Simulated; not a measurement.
Runs of the program on MnPd. Symmetry: Pm-3m, No. 221, cubic system. Conventional cell: a = 3.110 Å, b = 3.110 Å, c = 3.110 Å, α = 90.00°, β = 90.00°, γ = 90.00°. Pd (site symmetry m-3m) is surrounded by 8 Mn at 2.69 Å. Mn (site symmetry m-3m) has 8 Pd at 2.69 Å as nearest neighbours. The cell comes from a database or a generator and needn't be the stable form of this composition.

```csv
task,level,cell,cutoff (eV),gap on the mesh (eV),pressure (GPa),moment (μB)
single point,HF,as given,420,none,24.6,5.00
relaxation of cell and atoms,HF,relaxed,420,none,0.0,5.00
single point,r2SCAN50,as given,500,none,5.4,5.00
single point,r2SCANh,as given,500,none,3.3,(a)
```

Alike in all rows: potentials or basis built-in PAW; spin collinear, ferromagnetic start; k mesh 5 × 5 × 5; smearing fermi-dirac 0.05 eV; the mesh is coarse, so values aren't converged.

Problem. Fill in the values left out.

Solution. (a) 4.97.

Caveats: all runs use coarse meshes; the magnetic or orbital state may not be the lowest; the PAW data sets come from PBE, with cores solved anew for the run's functional, which leaves a small shift of forces and pressure; the thresholds are loose for stress (some runs); so large a pressure means that the cell lies far from this level's equilibrium, or that cutoff or potentials fall short (some runs); the plane-wave basis is chosen anew once the cell has moved, so the energies of steps on either side of that aren't comparable (some runs).

A k mesh can miss the band edges, and the runs leave out spin-orbit coupling on Pd.

A gap of «none» marks a metal or a gap under the smearing width.

Wall-clock times with 2 atoms in the input: HF single point, 27 s; r2SCANh single point, 27 s; r2SCAN50 single point, 37 s; HF cell relaxation, 2.6 min. They ran on one NVIDIA H100 GPU, with 2 threads of AMD EPYC 7R13 (Zen 3). Each time covers all that its run computed. The hosts were shared with other jobs. The program was a development build.
